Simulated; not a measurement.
CuWO4, a database entry at a rescaled volume

```
W Cu O
1.0
     4.60278    0.00000    0.00000
     0.01545    5.53406    0.00000
     0.28171   -0.04482    5.03857
W Cu O
2 2 8
Cartesian
  0.0733 1.0220 1.2596
  0.2239 4.4672 3.7789
  2.3822 3.6972 1.2596
  2.5178 1.7921 3.7789
  1.2792 2.1798 1.9409
  3.4768 2.1919 0.5784
  3.6208 3.3095 3.0977
  1.4232 3.2974 4.4601
  1.1742 4.9449 2.1479
  3.5972 4.9607 0.3713
  3.7258 0.5443 2.8906
  1.3028 0.5285 4.6672
```

Level: PBE, no spin polarisation; 420 eV; 4×3×4 Γ-centred mesh; fermi-dirac occupations (width 0.1 eV); the program, fixed geometry.

- Contacts: W–O at 1.81 Å: least valence density 1.42 e/Å³ and ELF 0.32 there. Cu–O at 1.95 Å: least valence density 0.63 e/Å³ and ELF 0.20 there. Both are smooth PAW fields, read partly inside the augmentation spheres.
- Electronic structure: It is a metal, with about 6.5 states/eV a cell as the mean within 0.25 eV of the Fermi level, mostly Cu d (51 %) and O p (38 %).
- Formation energy: -1.53 eV an atom against the elements' usual phases (free molecules for gases, crystals otherwise, with no correction for O₂ or N₂), so it is bound against them; other compounds may still compete. Relaxing would lower it.
- Forces: The largest is on O6 (and as large on other atoms): 0.58 eV/Å, components (0.19, -0.53, 0.15). It makes 26° with the line to a nearest neighbour, W1 at 1.81 Å, pointing towards it.

Origin: a database entry at a rescaled volume. Caveats: many states at the Fermi level without spin polarisation, so a magnetic state may lie lower; the k mesh is coarse if the cell is a metal.

Timing: the run behind this (12 atoms in its input) needed 26 s of wall time on one thread (processor not recorded). The program was a development build.
